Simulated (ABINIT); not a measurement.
# ZrS2 (P-3m1) in ABINIT: notebook

One crystal, ZrS2, is run at these levels: PBEsol, LDA; tasks: relaxation of cell and atoms.

Everything below comes from runs of ABINIT 10.8.3 (patched build). Logs are shortened: lines on timing, memory, paths and dates and some standing lists are left out, and cuts for length are marked. The log counts tension as positive stress, the text compression.

## (1) Starting point

It takes space group P-3m1 (No. 164, trigonal). The conventional cell has a = 3.691 Å, b = 3.691 Å, c = 6.041 Å, α = 90.00°, β = 90.00°, γ = 120.00°. Around Zr (site symmetry -3m) lie 6 S at 2.57 Å. S (site symmetry 3m) has 3 Zr at 2.57 Å as nearest neighbours.

The cell is a database's computed one.

## (2) Relaxation of cell and atoms, PBEsol

The input, run.abi:

```
# Pseudopotentials
pp_dirpath "./"
pseudos "Zr.GGA_PBE-JTH.xml, S.GGA_PBE-JTH.xml"

# Structure
acell 3.6913825498 3.6913825498 6.04107701 Angstrom
rprim
     1.0000000000     0.0000000000     0.0000000000
    -0.5000000000     0.8660254038     0.0000000000
     0.0000000000     0.0000000000     1.0000000000
ntypat 2
znucl 40 16
natom 3
typat 1 2 2
xred
     0.0000000000     0.0000000000     0.0000000000
     0.3333333333     0.6666666667     0.2379099700
     0.6666666667     0.3333333333     0.7620900300
chkprim 0
chksymtnons 0
tolsym 1.0e-6

# Plane-wave basis
ecut 20.0
pawecutdg 40.0
pawxcdev 0

# k points
kptopt 1
ngkpt 8 8 5
nshiftk 1
shiftk 0.0 0.0 0.0

# Exchange and correlation
ixc -116133

# Bands and occupations
nband 16
occopt 3
tsmear 0.00183747

# SCF cycle
nstep 100
tolvrs 1.0e-9

# Output
iomode 3
prtwf 0
prtden 0
prteig 0
prtebands 0

# Relaxation
ionmov 22
ntime 60
tolmxf 0.0005
optcell 2
dilatmx 1.08
ecutsm 0.5
```

Potentials or basis: JTH PAW PBE v2.0.

On the command line:

```console
$ abinit run.abi > log 2>&1
```

run.abo:

```text
.Version 10.8.3 of ABINIT
 Symmetries : space group P-3 m 1 (#164); Bravais hP (primitive hexag.)
================================================================================
 Values of the parameters that define the memory need of the present run
     intxc =       0    ionmov =      22      iscf =      17    lmnmax =      18
     lnmax =       6     mgfft =      50  mpssoang =       3    mqgrid =    3511
     natom =       3  nloc_mem =       2    nspden =       1   nspinor =       1
    nsppol =       1      nsym =      12    n1xccc =       1    ntypat =       2
    occopt =       3   xclevel =       2
       mpw =        2617          nfft =       51200          nkpt =          40
 PAW method is used; the additional fine FFT grid is defined by:
   mgfftf=        72    nfftf =    145800
================================================================================
================================================================================

--------------------------------------------------------------------------------
------------- Echo of variables that govern the present computation ------------
--------------------------------------------------------------------------------
 -outvars: echo values of preprocessed input variables --------
            acell      6.9757020451E+00  6.9757020451E+00  1.1415981054E+01 Bohr
              amu      9.12240000E+01  3.20660000E+01
          chkprim           0
      chksymtnons           0
          dilatmx      1.08000000E+00
             ecut      2.00000000E+01 Hartree
           ecutsm      5.00000000E-01 Hartree
           ionmov          22
              ixc     -116133
         kptrlatt        8    0    0      0    8    0      0    0    5
          kptrlen      5.58056164E+01
            natom           3
            nband          16
            ngfft          32      32      50
          ngfftdg          45      45      72
             nkpt          40
            nstep         100
             nsym          12
            ntime          60
           ntypat           2
           occopt           3
          optcell           2
        pawecutdg      4.00000000E+01 Hartree
         pawxcdev           0
           prtden           0
        prtebands           0
           prteig           0
            prtwf           0
            rprim      1.0000000000E+00  0.0000000000E+00  0.0000000000E+00
                      -5.0000000000E-01  8.6602540380E-01  0.0000000000E+00
                       0.0000000000E+00  0.0000000000E+00  1.0000000000E+00
          spgroup         164
           tolmxf      5.00000000E-04
           tolsym      1.00000000E-06
           tolvrs      1.00000000E-09
           tsmear      1.83747000E-03 Hartree
            typat      1  2  2
           useylm           1
           xangst      0.0000000000E+00  0.0000000000E+00  0.0000000000E+00
                       2.8185639222E-17  2.1312207088E+00  1.4372324502E+00
                       1.8456912749E+00  1.0656103544E+00  4.6038445598E+00
            xcart      0.0000000000E+00  0.0000000000E+00  0.0000000000E+00
                       5.3263138814E-17  4.0274234536E+00  2.7159757102E+00
                       3.4878510225E+00  2.0137117268E+00  8.7000053442E+00
             xred      0.0000000000E+00  0.0000000000E+00  0.0000000000E+00
                       3.3333333333E-01  6.6666666667E-01  2.3790997000E-01
                       6.6666666667E-01  3.3333333333E-01  7.6209003000E-01
            znucl       40.00000   16.00000

================================================================================

 chkinp: Checking input parameters for consistency.

================================================================================
== DATASET  1 ==================================================================

--- !DatasetInfo
iteration_state: {dtset: 1, }
dimensions: {natom: 3, nkpt: 40, mband: 16, nsppol: 1, nspinor: 1, nspden: 1, mpw: 2617, }
cutoff_energies: {ecut:  20.0, pawecutdg:  40.0, }
electrons: {nelect:   2.40000000E+01, charge:   0.00000000E+00, occopt:   3.00000000E+00, tsmear:   1.83747000E-03, }
meta: {optdriver: 0, ionmov: 22, optcell: 2, iscf: 17, paral_kgb: 0, }
...

 Real(R)+Recip(G) space primitive vectors, cartesian coordinates (Bohr,Bohr^-1):
 R(1)=  6.9757020  0.0000000  0.0000000  G(1)=  0.1433547  0.0827659  0.0000000
 R(2)= -3.4878510  6.0411352  0.0000000  G(2)=  0.0000000  0.1655318  0.0000000
 R(3)=  0.0000000  0.0000000 11.4159811  G(3)=  0.0000000  0.0000000  0.0875965
 Unit cell volume ucvol=  4.8108267E+02 bohr^3
[... 28 lines left out ...]

   5.29657662E+02                                ecore*ucvol(ha*bohr**3)
--------------------------------------------------------------------------------

================================================================================

=== [ionmov=22] Limited-memory Broyden-Fletcher-Goldfarb-Shanno method
================================================================================

--- Iteration: ( 1/60) Internal Cycle: (1/1)
--------------------------------------------------------------------------------

---SELF-CONSISTENT-FIELD CONVERGENCE--------------------------------------------
[... 836 lines left out ...]
 Difference of energy with previous step (new-old):
           Absolute (Ha)=-6.34315E-06
           Relative     =-9.28927E-08

 At Broyd/MD step   8, gradients are converged :
  max grad (force/stress) = 8.2569E-05 < tolmxf= 5.0000E-04 ha/bohr (free atoms)

================================================================================

 ----iterations are completed or convergence reached----

 Mean square residual over all n,k,spin=   14.634E-11; max=  67.798E-09
 reduced coordinates (array xred) for    3 atoms
      -0.000000000000      0.000000000000     -0.000000000000
       0.333333333333      0.666666666667      0.246343052436
       0.666666666667      0.333333333333      0.753656947564
 rms dE/dt=  4.3332E-04; max dE/dt=  9.1922E-04; dE/dt below (all hartree)
    1       0.000000000000      0.000000000000      0.000000000000
    2       0.000000000000      0.000000000000      0.000919221112
    3       0.000000000000     -0.000000000000     -0.000919221112

 cartesian coordinates (angstrom) at end:
    1     -0.00000000000000     0.00000000000000    -0.00000000000000
    2      0.00000000000000     2.09553205671115     1.45125262832149
    3      1.81478399552390     1.04776602835557     4.43993291138923

 cartesian forces (hartree/bohr) at end:
    1      0.00000000000000     0.00000000000000    -0.00000000000000
    2      0.00000000000000    -0.00000000000000    -0.00008256926568
    3     -0.00000000000000     0.00000000000000     0.00008256926568
 frms,max,avg= 3.8923525E-05 8.2569266E-05   0.000E+00  0.000E+00  0.000E+00 h/b

 cartesian forces (eV/Angstrom) at end:
    1      0.00000000000000     0.00000000000000    -0.00000000000000
    2      0.00000000000000    -0.00000000000000    -0.00424588235416
    3     -0.00000000000000     0.00000000000000     0.00424588235416
 frms,max,avg= 2.0015281E-03 4.2458824E-03   0.000E+00  0.000E+00  0.000E+00 e/A
 length scales=  6.858889458442  6.858889458534 11.132727226961 bohr
              =  3.629567991048  3.629567991097  5.891185539711 angstroms
 Fermi (or HOMO) energy (hartree) =   0.23025   Average Vxc (hartree)=  -0.36706
 Eigenvalues (hartree) for nkpt=  40  k points:
 kpt#   1, nband= 16, wtk=  0.00313, kpt=  0.0000  0.0000  0.0000 (reduced coord)
  -1.57870   -0.77449   -0.76824   -0.76824   -0.25539   -0.19843    0.04672    0.11134
   0.11134    0.21280    0.21280    0.21471    0.27148    0.27148    0.29810    0.39682
      occupation numbers for kpt#   1
   2.00000    2.00000    2.00000    2.00000    2.00000    2.00000    2.00000    2.00000
   2.00000    1.99985    1.99985    1.99958    0.00000    0.00000    0.00000    0.00000
 prteigrs : prtvol=0 or 1, do not print more k-points.

--- !EnergyTerms
iteration_state     : {dtset: 1, itime: 8, icycle: 1, }
comment             : Components of total free energy in Hartree
kinetic             :  2.09866595002670E+01
hartree             :  1.71701228194799E+01
xc                  : -1.40471858014131E+01
Ewald energy        : -4.84709687530087E+01
psp_core            :  1.16776499402861E+00
local_psp           : -6.01223863151496E+01
PAW spherical_terms :  1.50312244776343E+01
internal            : -6.82847690781615E+01
'-kT*entropy'       : -4.72586064533903E-07
total_energy        : -6.82847695507476E+01
total_energy_eV     : -1.85812323896319E+03
...

--- !EnergyTermsDC
iteration_state     : {dtset: 1, itime: 8, icycle: 1, }
comment             : '"Double-counting" decomposition of free energy'
band_energy         : -7.13461831431064E+00
Ewald energy        : -4.84709687530087E+01
psp_core            :  1.16776499402861E+00
xc_dc               : -1.59900126800294E+01
PAW spherical_terms :  2.14306948230303E+00
internal            : -6.82847652710171E+01
'-kT*entropy'       : -4.72586064533903E-07
total_energy_dc     : -6.82847657436032E+01
total_energy_dc_eV  : -1.85812313536552E+03
...

--- !EnergyTermsWithPAWCore
iteration_state     : {dtset: 1, itime: 8, icycle: 1, }
comment             : 'Components of total free energy, including PAW core contributions'
Total energy        : -4.39407980948782E+03
Total energy DC     : -4.39407980568067E+03
Total energy (eV)   : -1.19569002891640E+05
Total energy DC (eV): -1.19569002788042E+05
...

 rms coord change=  3.9754E-03   atom, delta coord (reduced):
     1       -0.000000000000      0.000000000000     -0.000000000000
     2        0.000000000000      0.000000000000      0.008433082436
     3        0.000000000000      0.000000000000     -0.008433082436

 Cartesian components of stress tensor (hartree/bohr^3)
  sigma(1 1)= -2.09052796E-08  sigma(3 2)=  0.00000000E+00
  sigma(2 2)= -2.09053721E-08  sigma(3 1)=  0.00000000E+00
  sigma(3 3)= -4.80117180E-07  sigma(2 1)=  0.00000000E+00

-Cartesian components of stress tensor (GPa)         [Pressure=  5.1185E-03 GPa]
- sigma(1 1)= -6.15054561E-04  sigma(3 2)=  0.00000000E+00
- sigma(2 2)= -6.15057283E-04  sigma(3 1)=  0.00000000E+00
- sigma(3 3)= -1.41255351E-02  sigma(2 1)=  0.00000000E+00

== END DATASET(S) ==============================================================
================================================================================

 -outvars: echo values of variables after computation  --------
            acell      6.8588894584E+00  6.8588894585E+00  1.1132727227E+01 Bohr
           etotal     -6.8284765744E+01
            fcart      5.2343657856E-29  3.0220624953E-29 -0.0000000000E+00
                       5.2343657856E-29 -1.5110312477E-28 -8.2569265680E-05
                      -1.0468731571E-28  1.2088249981E-28  8.2569265680E-05
            rprim      1.0000000000E+00  0.0000000000E+00  0.0000000000E+00
                      -4.9999999999E-01  8.6602540379E-01  0.0000000000E+00
                       0.0000000000E+00  0.0000000000E+00  1.0000000000E+00
           strten     -2.0905279608E-08 -2.0905372133E-08 -4.8011717991E-07
                       0.0000000000E+00  0.0000000000E+00  0.0000000000E+00
           xangst     -2.5490236621E-27  1.5949735286E-27 -2.7211621826E-18
                       2.2466643690E-17  2.0955320567E+00  1.4512526283E+00
                       1.8147839955E+00  1.0477660284E+00  4.4399329114E+00
             xred     -4.4858376259E-28  5.0742038632E-28 -4.6190400290E-19
                       3.3333333333E-01  6.6666666667E-01  2.4634305244E-01
                       6.6666666667E-01  3.3333333333E-01  7.5365694756E-01
 Calculation completed.
```

Wall time 6.9 min (1 thread of Arm Neoverse V1, shared host); peak memory 0.18 GiB.

What came out:

- Free energy: -1858.1231 eV
- Relaxed volume: 22.40 Å³/atom
- Relaxed cell: a = 3.630 Å, b = 3.630 Å, c = 5.891 Å, α = 90.00°, β = 90.00°, γ = 120.00°
- Space group after relaxing (to 0.05 Å): P-3m1 (No. 164)
- Energy gained by relaxing: 7.9 meV/atom
- Ionic steps: 8
- Pressure after relaxing: 0.0 GPa
- Largest force after relaxing: 0.004 eV/Å
- Band gap on the k mesh: 0.82 eV, indirect (least direct gap 1.54 eV)
- Valence electrons inside the program's atomic spheres: Zr 8.94; S 3.59

Forces in eV/Å, atoms in the order of the input:
```
Zr   0.000  0.000  0.000
S    0.000  0.000 -0.004
S    0.000  0.000  0.004
```

The path:
```tsv
step	energy change (eV)	largest force (eV/Å)	pressure (GPa)	volume (Å³)
1	0.0000	0.1613	-2.52	71.29
2	-0.0086	0.0618	-1.75	70.74
3	-0.0207	0.0965	0.04	68.95
4	-0.0223	0.0109	-0.01	68.39
5	-0.0224	0.0034	-0.06	68.37
6	-0.0233	0.0538	-0.36	67.80
7	-0.0236	0.0338	-0.25	67.59
8	-0.0238	0.0042	0.01	67.21
```

Final structure:
```
Zr S
1.0
     3.62957    0.00000    0.00000
    -1.81478    3.14330    0.00000
     0.00000    0.00000    5.89119
Zr S
1 2
Direct
  0.00000 0.00000 0.00000
  0.33333 0.66667 0.24634
  0.66667 0.33333 0.75366
```

Caveat: the PAW data sets were made with another functional, which shifts forces and pressure a little; an odd mesh through Γ misses points on the zone boundary, where band edges often lie; this functional lacks dispersion, which binds the layers, so the pressure and a relaxed spacing across them are unreliable.

(Part 1 of 2 ends here.)
